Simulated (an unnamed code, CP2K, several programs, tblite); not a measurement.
Energy against volume for InF3 (started from an entry of an open crystallographic database), at fixed shape and fractional coordinates, computed by several methods (PBE and r2SCAN, where shown, with plane waves in the unnamed code); the cell shown is that of r2SCAN. With free coordinates or axes held, a curve is too stiff, and on another method's shape its minimum isn't the method's own volume. Space group R-3c (No. 167), trigonal; a = 5.297 Å, c = 14.601 Å in the conventional setting, 14.78 Å³ an atom. In is surrounded by 6 F at 2.08 Å; F is surrounded by 2 In at 2.08 Å. Spin-unpolarised throughout; all numbers are computed. Energies count from each curve's lowest point; fits are third-order Birch-Murnaghan.

```cif
data_structure
_symmetry_space_group_name_H-M 'R-3c:H'
_symmetry_Int_Tables_number 167
_cell_length_a 5.2970
_cell_length_b 5.2970
_cell_length_c 14.6009
_cell_angle_alpha 90.000
_cell_angle_beta 90.000
_cell_angle_gamma 120.000
_cell_volume 354.80
loop_
_atom_site_label
_atom_site_type_symbol
_atom_site_symmetry_multiplicity
_atom_site_Wyckoff_symbol
_atom_site_fract_x
_atom_site_fract_y
_atom_site_fract_z
_atom_site_occupancy
In1 In 6 b 0.00000 0.00000 0.00000 1
F1 F 18 e 0.63292 0.00000 0.25000 1
```

PBE/SZV (CP2K), on the shape of the cell shown:
```csv
V (Å³/atom),E (meV/atom)
13.009,333.58
13.896,168.43
14.783,68.42
15.670,16.90
16.557,0.00
```
The lowest point is an end point, so the minimum isn't bracketed.

PBE/DZVP (CP2K), on the shape of the cell shown:
```csv
V (Å³/atom),E (meV/atom)
13.009,196.43
13.896,78.39
14.783,17.86
15.670,0.00
16.557,12.37
```
V₀ = 15.71 Å³ an atom and B₀ = 96 GPa.

light PBE (260 eV, its own mesh), on the shape of the cell shown:
```tsv
V (Å³/atom)	E (meV/atom)
13.601	122.56
14.192	68.29
14.783	74.42
15.374	87.69
15.966	0.00
16.557	73.12
```
The points scatter about a smooth fit, as a low cutoff and a light mesh can make them, so no fit is quoted.

Task: GFN2-xTB (tblite), on the shape of the cell shown, as a cluster of 96 atoms at the zone centre, gives
```
V (Å³/atom)  E (meV/atom)
     13.009         29.19
     13.896          4.96
     14.783          0.00
     15.670          8.96
     16.557         28.28
```
What equilibrium volume and bulk modulus follow?

Result: V₀ = 14.61 Å³ an atom and B₀ = 44 GPa.

PBE, on the shape of its own relaxed cell:
```csv
V (Å³/atom),E (meV/atom)
15.392,19.21
15.884,4.55
16.375,0.00
16.866,3.92
17.357,15.04
```
V₀ = 16.38 Å³ an atom and B₀ = 92 GPa.

Wall times, where recorded: PBE single point in the unnamed code (11 runs, 8 atoms), 0.89 to 8.7 s each on 2 threads. They ran on Arm Neoverse N1. The hosts were shared, so the times are rough. The unnamed code was a development build.
